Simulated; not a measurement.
Geometry optimisation: input, command and trajectory.

```yaml
crystal:
  lattice:
    - [-1.89517, 1.89517, 5.379599]
    - [1.89517, -1.89517, 5.379599]
    - [1.89517, 1.89517, -5.379599]
  atoms:
    - { symbol: "Y", position: [0.5, 0.5, 0.0] }
    - { symbol: B, position: [0.137167, 0.137167, 0.0] }
    - { symbol: B, position: [0.862833, 0.862833, 0.0] }
    - { symbol: Pd, position: [0.75, 0.25, 0.5] }
    - { symbol: Pd, position: [0.25, 0.75, 0.5] }
    - { symbol: C, position: [0.0, 0.0, 0.0] }
basis:
  ecutwfc: 420
kpoints:
  mp_grid: { grid: [14, 14, 14] }
hamiltonian:
  xc: pbe
scf:
  occupations: { method: gaussian, width: 0.1 }
output:
  forces: true
  stress: true
  eigenvalues: true
  write_density: true
  write_potential: true
  elf: true
  volumetric_format: npy
relax:
  adjacent_minimum: "off"
  f_tol: 0.005
  max_steps: 80
  cell: { stress_tol: 0.05 }
```

```bash
dft run input.yaml --threads 2 --pin off --max-ram 5120MiB --backend cpu --events-out ev --progress --plain --runs-dir out
```

Computed with an electronic-structure code, DFT PBE, scalar-relativistic, plane waves, PAW.

Of 6 frames 5 are shown, positions in Å and forces in eV/Å; the SCF threshold varies from step to step. Steps run on the plane waves of an earlier cell, with a Pulay correction in the pressure. The basis is chosen afresh for the last frame, the zero of the energies, and at times for earlier ones too; energy and pressure step there, also at an unchanged geometry.

```xyz
6
Lattice="-1.8952 1.8952 5.3796 1.8952 -1.8952 5.3796 1.8952 1.8952 -5.3796" Properties=species:S:1:pos:R:3:forces:R:3 pbc="T T T" step=1 free_energy_over_end_meV_per_atom=0.31 pressure_GPa=-0.97
Y     0.0000    0.0000    5.3796    0.0000    0.0000    0.0000
B     0.0000    0.0000    1.4758    0.0000    0.0000   -0.0159
B     0.0000    0.0000    9.2834    0.0000    0.0000    0.0159
Pd    0.0000    1.8952    2.6898    0.0000    0.0000    0.0000
Pd    1.8952    0.0000    2.6898    0.0000    0.0000    0.0000
C     0.0000    0.0000    0.0000    0.0000    0.0000    0.0000
6
Lattice="-1.8866 1.8866 5.3855 1.8866 -1.8866 5.3855 1.8866 1.8866 -5.3855" Properties=species:S:1:pos:R:3:forces:R:3 pbc="T T T" step=2 free_energy_over_end_meV_per_atom=-0.06 pressure_GPa=0.37
Y     0.0000    0.0000    5.3855    0.0000    0.0000    0.0000
B     0.0000    0.0000    1.4745    0.0000    0.0000   -0.0113
B     0.0000    0.0000    9.2965    0.0000    0.0000    0.0113
Pd    0.0000    1.8866    2.6928    0.0000    0.0000    0.0000
Pd    1.8866    0.0000    2.6928    0.0000    0.0000    0.0000
C     0.0000    0.0000    0.0000    0.0000    0.0000    0.0000
6
Lattice="-1.8883 1.8883 5.3869 1.8883 -1.8883 5.3869 1.8883 1.8883 -5.3869" Properties=species:S:1:pos:R:3:forces:R:3 pbc="T T T" step=3 free_energy_over_end_meV_per_atom=-0.07 pressure_GPa=0.02
Y     0.0000    0.0000    5.3869    0.0000    0.0000    0.0000
B     0.0000    0.0000    1.4749    0.0000    0.0000   -0.0089
B     0.0000    0.0000    9.2989    0.0000    0.0000    0.0089
Pd    0.0000    1.8883    2.6934    0.0000    0.0000    0.0000
Pd    1.8883    0.0000    2.6934    0.0000    0.0000    0.0000
C     0.0000    0.0000    0.0000    0.0000    0.0000    0.0000
6
Lattice="-1.8882 1.8882 5.3884 1.8882 -1.8882 5.3884 1.8882 1.8882 -5.3884" Properties=species:S:1:pos:R:3:forces:R:3 pbc="T T T" step=4 free_energy_over_end_meV_per_atom=-0.07 pressure_GPa=0.00
Y     0.0000    0.0000    5.3884    0.0000    0.0000    0.0000
B     0.0000    0.0000    1.4748    0.0000    0.0000   -0.0054
B     0.0000    0.0000    9.3020    0.0000    0.0000    0.0054
Pd    0.0000    1.8882    2.6942    0.0000    0.0000    0.0000
Pd    1.8882    0.0000    2.6942    0.0000    0.0000    0.0000
C     0.0000    0.0000    0.0000    0.0000    0.0000    0.0000
6
Lattice="-1.8881 1.8881 5.3893 1.8881 -1.8881 5.3893 1.8881 1.8881 -5.3893" Properties=species:S:1:pos:R:3:forces:R:3 pbc="T T T" step=6 free_energy_over_end_meV_per_atom=0.00 pressure_GPa=0.00
Y     0.0000    0.0000    5.3893    0.0000    0.0000    0.0000
B     0.0000    0.0000    1.4747    0.0000    0.0000   -0.0003
B     0.0000    0.0000    9.3038    0.0000    0.0000    0.0003
Pd    0.0000    1.8881    2.6946    0.0000    0.0000    0.0000
Pd    1.8881    0.0000    2.6946    0.0000    0.0000    0.0000
C     0.0000    0.0000    0.0000    0.0000    0.0000    0.0000
```

The run took 10 min on 2 threads of Intel(R) Xeon(R) Processor @ 2.50GHz (Skylake/Cascade Lake), with other jobs on the host, peak memory 0.84 GiB.